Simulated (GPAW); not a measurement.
# TePb (Fm-3m) in GPAW: notebook

Aim: see how the results for TePb move with the level of theory and the settings. Levels: PBE+D4, PBEsol+D3(BJ). Tasks: relaxation of cell and atoms.

All numbers are computed with GPAW 26.7.0; they aren't measurements. Logs are shortened: lines on timing, memory, paths and dates and some standing lists are left out, and cuts for length are marked. The log counts tension as positive stress, the text compression.

**1. The structure**

Symmetry: Fm-3m, No. 225, cubic system. Conventional cell: a = 6.462 Å, b = 6.462 Å, c = 6.462 Å, α = 90.00°, β = 90.00°, γ = 90.00°. Pb (site symmetry m-3m) has 6 Te at 3.23 Å as nearest neighbours. Around Te (site symmetry m-3m) lie 6 Pb at 3.23 Å.

**2. Relaxation of cell and atoms, PBE+D4**

File run.py:

```python
from ase.calculators.mixing import SumCalculator
from ase.filters import FrechetCellFilter
from ase.io import read, write
from ase.optimize import FIRE
from dftd4.ase import DFTD4
from gpaw import GPAW, PW

atoms = read('POSCAR')

calc = GPAW(mode=PW(600),
            xc='PBE',
            kpts={'size': (7, 7, 7), 'gamma': True},
            occupations={'name': 'fermi-dirac', 'width': 0.05},
            nbands=19,
            convergence={'density': 1e-05, 'forces': 0.0001},
            maxiter=150,
            txt='gpaw.txt')
atoms.calc = SumCalculator([calc, DFTD4(method='pbe')])
opt = FIRE(FrechetCellFilter(atoms), trajectory='relax.traj', logfile='-')
done = opt.run(fmax=0.05, steps=40)
calc.write('gs.gpw')
write('result.traj', atoms)
print('Converged:', done)
print('Cell:', atoms.cell.cellpar().round(4))
print('Volume:', round(atoms.get_volume(), 4))
print(atoms.get_scaled_positions().round(5))
```

File POSCAR:

```
TePb
1.0
    0.0000000000      3.2310000000      3.2310000000
    3.2310000000      0.0000000000      3.2310000000
    3.2310000000      3.2310000000      0.0000000000
Pb Te
1 1
Direct
    0.0000000000      0.0000000000      0.0000000000
    0.5000000000      0.5000000000      0.5000000000
```

Potentials or basis: GPAW PAW data sets (gpaw-data 1.2.1), pw.

Launch:

```console
$ OMP_NUM_THREADS=1 python run.py
```

gpaw.txt:

```text
__  _  _
 | _ |_)|_||  |
 |__||  | ||/\| - 26.7.0

Input parameters:
  mode=PW(ecut=600.0),
  convergence={'density': 1e-05, 'forces': 0.0001},
  kpts=MonkhorstPack(size=(7, 7, 7), gamma=True),
  maxiter=150,
  nbands=19,
  occupations=Occupations(name='fermi-dirac', width=0.05),
  xc=XC(name='PBE')

Diagonalizing LCAO Hamiltonian
Converting LCAO to pw mode

                 Te

       Pb

Atoms  # Å, Bohr magnetons
|   | symbol |        x |        y |        z |    initial magnetic moments |
|---|--------|----------|----------|----------|-----------------------------|
| 0 |     Pb | 0.000000 | 0.000000 | 0.000000 | ( 0.0000,  0.0000,  0.0000) |
| 1 |     Te | 3.231000 | 3.231000 | 3.231000 | ( 0.0000,  0.0000,  0.0000) |

Unit cell  # Å
| periodic |        x |        y |        z |  lengths |    angles |
|----------|----------|----------|----------|----------|-----------|
|      yes | 0.000000 | 3.231000 | 3.231000 | 4.569324 | 60.000000 |
|      yes | 3.231000 | 0.000000 | 3.231000 | 4.569324 | 60.000000 |
|      yes | 3.231000 | 3.231000 | 0.000000 | 4.569324 | 60.000000 |

Number of symmetries: 48
Symmetry operations  # r_c * U_cc + t_c -> r_c
|    | kind |            matrix            |
|----|------|------------------------------|
|  0 |  σ   |  1, 0, 0,  1, 0,-1,  1,-1, 0 |
|  1 |  C2  |  1, 0, 0,  1,-1, 0,  1, 0,-1 |
|  2 |  E   |  1, 0, 0,  0, 1, 0,  0, 0, 1 |
|  3 |  σ   |  1, 0, 0,  0, 0, 1,  0, 1, 0 |
|  4 |  C4  |  1, 0,-1,  1, 0, 0,  1,-1, 0 |
|  5 |  S6  |  1, 0,-1,  1,-1, 0,  1, 0, 0 |
|  6 |  σ   |  1, 0,-1,  0, 1,-1,  0, 0,-1 |
|  7 |  C3  |  1, 0,-1,  0, 0,-1,  0, 1,-1 |
|  8 |  S6  |  1,-1, 0,  1, 0, 0,  1, 0,-1 |
|  9 |  C4  |  1,-1, 0,  1, 0,-1,  1, 0, 0 |
| 10 |  C3  |  1,-1, 0,  0,-1, 1,  0,-1, 0 |
| 11 |  σ   |  1,-1, 0,  0,-1, 0,  0,-1, 1 |
| 12 |  σ   |  0, 1, 0,  1, 0, 0,  0, 0, 1 |
| 13 |  C4  |  0, 1, 0,  0, 1,-1, -1, 1, 0 |
| 14 |  C3  |  0, 1, 0,  0, 0, 1,  1, 0, 0 |
| 15 |  S6  |  0, 1, 0, -1, 1, 0,  0, 1,-1 |
| 16 |  C2  |  0, 1,-1,  1, 0,-1,  0, 0,-1 |
| 17 |  σ   |  0, 1,-1,  0, 1, 0, -1, 1, 0 |
| 18 |  S4  |  0, 1,-1,  0, 0,-1,  1, 0,-1 |
| 19 |  C4  |  0, 1,-1, -1, 1, 0,  0, 1, 0 |
| 20 |  C3  |  0, 0, 1,  1, 0, 0,  0, 1, 0 |
| 21 |  σ   |  0, 0, 1,  0, 1, 0,  1, 0, 0 |
| 22 |  S6  |  0, 0, 1,  0,-1, 1, -1, 0, 1 |
| 23 |  C4  |  0, 0, 1, -1, 0, 1,  0,-1, 1 |
| 24 |  S4  |  0, 0,-1,  1, 0,-1,  0, 1,-1 |
| 25 |  C3  |  0, 0,-1,  0, 1,-1,  1, 0,-1 |
| 26 |  C2  |  0, 0,-1,  0,-1, 0, -1, 0, 0 |
| 27 |  S6  |  0, 0,-1, -1, 0, 0,  0,-1, 0 |
| 28 |  S4  |  0,-1, 1,  1,-1, 0,  0,-1, 0 |
| 29 |  C4  |  0,-1, 1,  0, 0, 1, -1, 0, 1 |
| 30 |  C2  |  0,-1, 1,  0,-1, 0,  1,-1, 0 |
| 31 |  σ   |  0,-1, 1, -1, 0, 1,  0, 0, 1 |
| 32 |  C3  |  0,-1, 0,  1,-1, 0,  0,-1, 1 |
| 33 |  S6  |  0,-1, 0,  0, 0,-1, -1, 0, 0 |
| 34 |  S4  |  0,-1, 0,  0,-1, 1,  1,-1, 0 |
| 35 |  C2  |  0,-1, 0, -1, 0, 0,  0, 0,-1 |
| 36 |  C2  | -1, 1, 0,  0, 1, 0,  0, 1,-1 |
| 37 |  S6  | -1, 1, 0,  0, 1,-1,  0, 1, 0 |
| 38 |  S4  | -1, 1, 0, -1, 0, 1, -1, 0, 0 |
| 39 |  C3  | -1, 1, 0, -1, 0, 0, -1, 0, 1 |
| 40 |  S6  | -1, 0, 1,  0, 0, 1,  0,-1, 1 |
| 41 |  C2  | -1, 0, 1,  0,-1, 1,  0, 0, 1 |
| 42 |  C3  | -1, 0, 1, -1, 1, 0, -1, 0, 0 |
| 43 |  S4  | -1, 0, 1, -1, 0, 0, -1, 1, 0 |
| 44 |  C2  | -1, 0, 0,  0, 0,-1,  0,-1, 0 |
| 45 |  i   | -1, 0, 0,  0,-1, 0,  0, 0,-1 |
| 46 |  σ   | -1, 0, 0, -1, 1, 0, -1, 0, 1 |
[... 73 lines left out ...]

  Te:
    name:    Tellurium
    Z:       52.0
    valence: 6
    core:    46
    charge:  0.0  # [|e|]
    compensation charges:
      type: gauss
      rc: 0.36  # [Å]
      lmax: 2
    cutoffs:
      filter: 2.09  # [Å]
      core: 3.17  # [Å]
    projectors
    | kind |    occ | energy [eV] | rcut [Å] |
    |------|--------|-------------|----------|
    |   5s |  2.000 |     -15.089 |    1.180 |
    |   5p |  4.000 |      -5.955 |    1.196 |
    |    s |        |      12.123 |    1.180 |
    |    p |        |      21.256 |    1.196 |
    |    d |        |       0.000 |    1.238 |

    Using partial waves for Te as LCAO basis

Reference energy: -752065.146798  # eV

eigensolver:
  PPCG
  Converge bands: occupied
  niter=2

density mixing:
  MSR1-Mixer
  Pratt-step length: 0.05
  Maximum mixing coefficient: 0.75
  Old densities: 10
  SVD Regularization: 0.005
  Good broyden scale: 1.0
  Trust region scale: 1.0
  Backstep threshold: 4.0
  History deletion threshold: 6.0
  Fourier metric: weight=20.0, sigma=0.015

occupation numbers:
  Fermi-Dirac:
    width: 0.0500  # eV

poisson solver:
  ecut: 4800.0  # eV

xc functional:
  name: PBE with 2 nearest neighbor stencil

convergence criteria:
- Maximum integral of absolute [dens]ity change: 1e-05 electrons / valence electron
- Maximum change in the atomic [forces] across last 2 cycles: 0.0001 eV/Ang OR
Maximum error relative to the maximum force is below inf
- Maximum [total energy] change in last 3 cyles: 0.0005 eV / valence electron
- Maximum integral of absolute [eigenst]ate change: 4e-08 eV^2 / valence electron
maximum number of iterations: 150

SCF iterations
|iter     | |      energy | eigst |  dens |force |
|---------|-|-------------|-------|-------|------|
|iter:   1| |   -7.906722 | -0.15 |       |      |
|iter:   2| |   -7.885177 | -1.98 | -1.35 |      |
|iter:   3| |   -7.799379 | -2.12 | -1.40 |      |
|iter:   4| |   -7.801134 | -3.78 | -1.99 |      |
|iter:   5| |   -7.801586c| -4.32 | -2.42 |      |
|iter:   6| |   -7.801597c| -5.83 | -3.31 |      |
|iter:   7| |   -7.801598c| -6.77 | -3.87 |      |
|iter:   8| |   -7.801598c| -7.78c| -4.62 |      |
|iter:   9| |   -7.801598c| -7.99c| -5.53c|      |
|iter:  10| |   -7.801598c| -8.91c| -6.19c|-22.50c|

Converged in 10 steps
Energy contributions relative to reference atoms: (reference = -752065.146798)

Energy contributions:
  Kinetic:          19.814710
  Coulomb:         -20.111258
  Zero:              0.141522
  External:          0.000000
  Xc:               -7.646571
  Entropy:          -0.000003
  Spinorbit:         0.000000
  ----------------------------
  Free energy:      -7.801599
  Extrapolated:     -7.801598

dipole moment: (-27.309903, -27.309903, -27.309903)  # |e|*Ang

Fermi level: 6.080
Eigenvalues  # (at kpt = [0.000, 0.000, 0.000])
| band index |      eig [eV] | occ [0-2] |
|------------|---------------|-----------|
|          0 |       -11.048 |     2.000 |
|        ... |               |           |
|          2 |       -11.035 |     2.000 |
|          3 |       -11.035 |     2.000 |
|          4 |       -11.035 |     2.000 |
|          5 |        -6.329 |     2.000 |
|          6 |         0.142 |     2.000 |
|          7 |         4.302 |     2.000 |
[... 9 lines left out ...]
|         17 |        13.308 |     0.000 |
|         18 |        13.717 |     0.000 |

Gap: 0.980 eV
Transition (v -> c):
  (s=0, k=19, n=9, [0.43, 0.43, 0.43]) -> (s=0, k=19, n=10, [0.43, 0.43, 0.43])
No difference between direct/indirect transitions

Stress tensor  # eV/Ang^3
|         x |         y |         z |
|-----------|-----------|-----------|
| -0.011412 |  0.000000 |  0.000000 |
|  0.000000 | -0.011412 | -0.000000 |
|  0.000000 | -0.000000 | -0.011412 |

Forces  # eV/Ang
|       x |        y |        z |
|---------|----------|----------|
| 0.00000 | -0.00000 | -0.00000 |  # Pb   0
| 0.00000 | -0.00000 | -0.00000 |  # Te   1

# Writing to gs.gpw (mode='')
```

stdout:

```text
Step          Energy          fmax
FIRE:    0       -8.677319        0.026207
Converged: True
Cell: [ 4.5693  4.5693  4.5693 60.     60.     60.    ]
Volume: 67.4592
[[0.  0.  0. ]
 [0.5 0.5 0.5]]
```

It took 17 s on 1 thread of Arm Neoverse V2, shared host; peak memory 0.17 GiB.

What came out:

| Item | Value |
| --- | --- |
| Free energy | -8.6773 eV |
| Pressure after relaxing | -0.1 GPa |
| Dispersion energy per atom | -0.438 eV |

Final structure:
```cif
data_structure
_symmetry_space_group_name_H-M 'P 1'
_symmetry_Int_Tables_number 1
_cell_length_a 4.5693
_cell_length_b 4.5693
_cell_length_c 4.5693
_cell_angle_alpha 60.000
_cell_angle_beta 60.000
_cell_angle_gamma 60.000
_cell_volume 67.46
loop_
_atom_site_label
_atom_site_type_symbol
_atom_site_fract_x
_atom_site_fract_y
_atom_site_fract_z
_atom_site_occupancy
Pb1 Pb 0.00000 0.00000 0.00000 1
Te1 Te 0.50000 0.50000 0.50000 1
```

Caveat: the relaxation stopped at its first step, so nothing moved; this odd mesh misses L, where the gap lies, so gap, dielectric constants and Born charges aren't listed; the real-space grid changes only in steps as the cell moves. Spin-orbit coupling is left out, which matters for the levels of Pb, Te.

(Continued in part 2 of 2.)
